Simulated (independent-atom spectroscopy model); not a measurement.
Simulated ion backscattering from a thin film (Rutherford cross sections with L'Ecuyer screening, mean atomic weights, no energy loss or resonances); ideal resolution, and atoms about as light as the ion give no peak. Conditions: 2 MeV ⁴He ions, scattering angle 160°.

Problem. Which composition gives this spectrum?

```
energy (keV)  relative intensity
        1011                 3.7
        1625                17.6
        1848               100.0
```

In this model the signal per atom, relative to the largest, is 0.0186 for the peak at 1011, 0.176 for the peak at 1625, 1.00 for the peak at 1848.

A. Na₂AsAu
B. Na₂As₃Au
C. Na₂AsAu₃
D. Na₂As₂Au

Solution. A. Assignments: 1011 Na, 1625 As, 1848 Au. Intensity over signal per atom gives Na 3.7/0.0186 ≈ 200, As 17.6/0.176 ≈ 100, Au 100.0/1.00 ≈ 100, in the ratio 2 : 1 : 1.
